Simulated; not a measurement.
## Where the states of LaTl3 lie

```cif
data_structure
_symmetry_space_group_name_H-M 'Pm-3m'
_symmetry_Int_Tables_number 221
_cell_length_a 4.7990
_cell_length_b 4.7990
_cell_length_c 4.7990
_cell_angle_alpha 90.000
_cell_angle_beta 90.000
_cell_angle_gamma 90.000
_cell_volume 110.52
loop_
_atom_site_label
_atom_site_type_symbol
_atom_site_symmetry_multiplicity
_atom_site_Wyckoff_symbol
_atom_site_fract_x
_atom_site_fract_y
_atom_site_fract_z
_atom_site_occupancy
La1 La 1 a 0.00000 0.00000 0.00000 1
Tl1 Tl 3 c 0.00000 0.50000 0.50000 1
```

The runs use the primitive cell with vectors (4.799, 0.000, 0.000), (0.000, 4.799, 0.000), (0.000, 0.000, 4.799) Å, to which the k mesh refers.

The cell is COD entry 1538104, as deposited and not checked against the literature; nothing was relaxed.

Spin–orbit coupling is left out, though it moves levels of the heavy atoms by tenths of an eV or more.

Method: DFT, PBE, all-electron LAPW, scalar-relativistic.

Numerical set-up: a Γ-centred 8×8×8 k mesh, Fermi–Dirac smearing of 0.05 eV, basis error target 1 meV/atom, no spin polarisation.

States per eV and cell, averaged over 0.4 eV, from -11.8 to 2.8 eV, with energies (bin centres) from the Fermi level; empty bins are left out. The partial columns, the largest 4 alone, are projections on Löwdin-orthogonalised atomic shells (those that the program's projection atoms carry: the occupied ones and, for some elements, an empty d or f shell; other empty shells have no column), summed over atoms of an element. Weights on diffuse s and p shells depend on that basis and aren't pure angular character.

```tsv
E (eV)	total	Tl 5d	La 4f	Tl 6p	La 5d
-11.7	22.10	21.72	0.01	0.11	0.10
-11.3	44.42	43.89	0.01	0.16	0.15
-10.9	8.47	8.44	0.00	0.02	0.00
-9.3	0.11	0.00	0.00	0.01	0.00
-8.9	0.37	0.00	0.00	0.07	0.00
-8.5	0.56	0.01	0.00	0.14	0.01
-8.1	0.84	0.01	0.00	0.24	0.02
-7.7	1.23	0.02	0.00	0.37	0.06
-7.3	1.09	0.02	0.00	0.32	0.11
-6.9	0.70	0.01	0.00	0.19	0.09
-6.5	0.83	0.02	0.00	0.22	0.07
-6.1	1.79	0.04	0.00	0.40	0.13
-5.7	2.68	0.08	0.01	0.42	0.31
-5.3	1.62	0.04	0.01	0.27	0.20
-4.9	1.32	0.03	0.01	0.21	0.17
-4.5	1.04	0.02	0.01	0.13	0.14
-4.1	0.76	0.01	0.01	0.06	0.10
-3.7	0.08	0.00	0.00	0.00	0.01
-2.9	0.03	0.00	0.00	0.02	0.00
-2.5	0.48	0.00	0.00	0.34	0.07
-2.1	1.53	0.01	0.02	1.03	0.25
-1.7	1.59	0.01	0.02	1.04	0.30
-1.3	2.52	0.02	0.03	1.66	0.58
-0.9	4.22	0.05	0.06	2.52	1.39
-0.5	2.75	0.03	0.08	1.43	1.01
-0.1	2.59	0.03	0.15	1.27	0.85
0.3	1.72	0.02	0.18	0.81	0.48
0.7	2.55	0.02	0.42	1.11	0.63
1.1	2.44	0.02	0.99	0.77	0.50
1.5	6.33	0.03	4.12	1.15	0.73
1.9	23.00	0.03	21.33	0.58	0.81
2.3	6.50	0.02	4.42	0.57	1.10
2.7	6.33	0.03	1.66	1.22	2.69
```

(1) Where is the centre of the filled Tl 5d states between -14 eV and the top of the filled states?

## Answers

(1) -11.32 eV from the Fermi level.

The run behind this (4 atoms in its input) took 2.7 min (wall time) on one thread of Arm Neoverse V1, with a peak memory of 0.68 GiB. The command was `dft run input.yaml --threads 1 --pin off --max-ram 4096MiB --backend cpu --events-out ev --progress --plain --runs-dir out`. The host was shared, so the time is rough. The program was a development build.
